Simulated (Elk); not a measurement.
Cl: Kohn–Sham core eigenvalues

```
CELL_PARAMETERS angstrom
3.26421 -2.05747 0.00000
3.26421 2.05747 0.00000
0.00000 0.00000 8.40240
ATOMIC_POSITIONS crystal
Cl 0.88548 0.11452 0.60475
Cl 0.11452 0.88548 0.39525
Cl 0.61452 0.38548 0.10475
Cl 0.38548 0.61452 0.89525
```

Atom numbers follow the list: Cl1, Cl2, Cl3, Cl4.

The cell is the one relaxed in the Materials Project (mp-22848), not relaxed further here; entries there can be hypothetical.

Theory: DFT, PBE, all-electron APW+lo, Dirac cores, scalar-relativistic bands in Elk 11.2.3 with local patches.

Numerical set-up: a Γ-centred 8×8×4 k mesh, Fermi–Dirac smearing of 0.0272 eV, R·Kmax = 8 on the mean sphere radius, lmax = 10, no spin polarisation; Elk's stock basis has no local orbital for empty d or f shells, so empty levels can lie too high; no run of a second program bears this one out, and levels, gaps and moments can depend on Elk's basis and start.

Levels are Kohn–Sham eigenvalues in eV below the valence-band top. Cores are solved by the Dirac equation on point nuclei, without Breit or QED terms; the bands are scalar-relativistic. These are initial-state values: measured binding energies are usually larger (except deep s levels of the heaviest atoms), while splittings and shifts carry over better.

Cl1 (sphere radius 1.72 bohr, 13.97 e inside): 1s 2744.3, 2s 245.94, 2p1/2 186.00, 2p3/2 184.31

Task: What are the spin–orbit splittings of the core shells of Cl1?

Result: 2p 1.7 eV.

The Elk run behind this (4 atoms in its input) took 11 min of wall time on one thread (processor not recorded).
